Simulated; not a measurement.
Charge transition levels of the Ba on the Cs site in CsCl, term by term

Method: DFT PBE, scalar-relativistic, plane waves, PAW. Settings: 420 eV cutoff, 2×2×2 k-mesh, Gaussian smearing of 0.01 eV, collinear spin in charge 0 alone.

Host crystal, relaxed:

```
CELL_PARAMETERS angstrom
4.20293 0.00000 0.00000
0.00000 4.20293 0.00000
0.00000 0.00000 4.20293
ATOMIC_POSITIONS crystal
Cs 0.00000 0.00000 0.00000
Cl 0.50000 0.50000 0.50000
```

The Ba on the Cs site was set at (0.000, 0.000, 0.000) of the host cell, in a supercell of 32 sites (1188 Å³), relaxed at fixed cell in each charge q. The host's Kohn–Sham gap is 5.02 eV and its static dielectric constant 10.2 (mean). For each charge: the supercell's free energy over the neutral one with q electrons exchanged at the valence band top, F(q) − F(0) + qE_v; the image-charge term; and the term that aligns the potential far from the defect with the host's.

Spin-orbit coupling is left out, which matters for the bands and energies of heavy elements.

```json
{"q": "+1", "F(q) − F(0) + qE_v (eV)": "-5.236", "image charge (eV)": "0.193", "alignment (eV)": "-0.062"}
{"q": "0", "F(q) − F(0) + qE_v (eV)": "0.000", "image charge (eV)": "0.000", "alignment (eV)": "0.000"}
{"q": "-1", "F(q) − F(0) + qE_v (eV)": "5.571", "image charge (eV)": "0.193", "alignment (eV)": "-0.004"}
```

Task: Add the terms and find the levels between neighbouring charges, ε(q/q′) = [A(q′) − A(q)]/(q − q′), with and without the two corrections.

Result: A(q): -5.105 eV for +1, 0.000 eV for 0, 5.760 eV for -1.
```json
{"level": "(+1/0)", "corrected (eV over E_v)": "5.11", "uncorrected (eV)": "5.24"}
{"level": "(0/-1)", "corrected (eV over E_v)": "5.76", "uncorrected (eV)": "5.57"}
```

As a check, a point charge in a simple cubic cell of this volume has q²αe²/(2εL) = 0.189 q² eV (e² = 14.40 eV Å, α = 2.837, L = 10.59 Å); the shape of the real cell can change it somewhat. The term grows as q², so it pushes donor levels down and acceptor levels up. The program doubts the alignment for q = +1, so levels beside it are uncertain by about that term.

Task: Which of these charges is lowest with the Fermi level at the valence band top, at mid-gap and at the conduction band bottom?

Result: The line A(q) + qE_F that lies lowest gives the charge: +1 at E_F = 0.00 eV, +1 at E_F = 2.51 eV, +1 at E_F = 5.02 eV. (+1/0) and (0/-1) fall outside this Kohn–Sham gap, so the change of charge isn't reached within it; the real gap is usually wider and may hold a localised level, while a level that comes from a carrier in the host's bands only marks the band edge and moves with it. In charge 0, -1 the cell has partly filled levels, from a carrier spread over the host's bands, a defect level that the small cell broadens into a band, or a degenerate defect level that the symmetric start can't split, so the levels beside it are doubtful. In charge 0 the extra carrier may sit in the host's bands, sampled away from their edge; a term of -0.09 eV would put the level beside it at that edge (it also undoes corrections that don't apply to a spread carrier) and isn't included above. In charge -1 the extra carrier may sit in the host's bands, sampled away from their edge; a term of -0.83 eV would put the level beside it at that edge (it also undoes corrections that don't apply to a spread carrier) and isn't included above. Charges beyond those computed could lie lower near the band edges.

Task: The neutral defect forms at 1.25 eV with atoms taken from and returned to the elements. What are the formation energies at those three Fermi levels, and what share of sites would hold the defect at 1200 K with E_F at mid-gap, if the host still stood at that temperature?

Result: E_f = E_f(0) + A(q) + qE_F = -3.85, -1.35, 1.16 eV. With E_f this low the dilute formula fails: the defect would form in large numbers and pin the Fermi level, or these chemical potentials lie outside the host's range of stability. Both elements stand at their elemental potentials, a limit that the host or competing compounds often put out of reach. The small cell and the narrow Kohn–Sham gap leave errors of tenths of an eV or more.

Timing: 7 of the runs behind this took 3.5 s to 3.3 min of wall time each (median 7.7 s), on 1 to 4 threads of Intel Xeon at 2.8 GHz (Skylake/Cascade Lake), where recorded. Among them: PBE single point, 7.7 s on 4 threads; PBE relaxation (3 runs), 40 s to 3.3 min each on 4 threads. Launch command of the longest: `dft run input.yaml --threads 4 --pin off --max-ram 6144MiB --backend cpu --events-out ev --progress --plain --runs-dir out`. The times give a sense of scale, and aren't a controlled comparison. Some machines were shared, so the times are rough. The program was a development build.
